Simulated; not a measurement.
Cell and atoms are relaxed with the symmetry kept. Start:

```yaml
crystal:
  lattice:
    - [4.21588, 0.00000, 0.00000]
    - [-2.10794, 3.65106, 0.00000]
    - [0.00000, 0.00000, 7.27099]
  atoms:
    - { symbol: Sr, position: [0.00000, 0.00000, 0.00000] }
    - { symbol: Zn, position: [0.66667, 0.33333, 0.37132] }
    - { symbol: Zn, position: [0.33333, 0.66667, 0.62868] }
    - { symbol: As, position: [0.66667, 0.33333, 0.72790] }
    - { symbol: As, position: [0.33333, 0.66667, 0.27210] }
```

These are results of DFT LDA, scalar-relativistic, plane waves, PAW, not measurements.

Settings: cutoff 420 eV, Γ-centred mesh 12×12×6 on the computed 5-atom cell, Gaussian smearing of 0.01 eV; no spin polarisation.

What does it relax to?

The volume decreases by 1.39 Å³/atom to 21.00 Å³/atom, and the energy falls by 17.4 meV/atom. Final structure:
```
Sr Zn As
1.0
     4.13236    0.00000    0.00000
    -2.06618    3.57873    0.00000
     0.00000    0.00000    7.09870
Sr Zn As
1 2 2
Direct
  0.00000 0.00000 0.00000
  0.66667 0.33333 0.37020
  0.33333 0.66667 0.62980
  0.66667 0.33333 0.72976
  0.33333 0.66667 0.27024
```

Course of the relaxation (steps run on the plane waves of an earlier cell, and the basis is chosen afresh near the end, so energy and pressure can step there; trial steps that raised the energy were taken back; energies are free energies):

| step | E − E_final (meV/atom) | largest force component (eV/Å) | P (GPa) | V (Å³/atom) |
| --- | --- | --- | --- | --- |
| 1 | 17.4 | 0.073 | -3.81 | 22.38 |
| 2 | 1.0 | 0.211 | 0.26 | 20.85 |
| 3 | -0.1 | 0.048 | -0.02 | 21.01 |
| 4 | -0.2 | 0.020 | -0.03 | 21.00 |
| 5 | -0.3 | 0.001 | -0.01 | 21.00 |
| 6 | 0.0 | 0.001 | -0.01 | 21.00 |

A run of the LDA cell relaxation behind this (5 atoms in its input) took 66 s of wall time on 2 threads of Arm Neoverse V2, with a peak memory of 0.62 GiB. The command was `dft run input.yaml --threads 2 --pin off --max-ram 5120MiB --backend cpu --events-out ev --progress --plain --runs-dir out`. The host was shared, and the program was a development build.
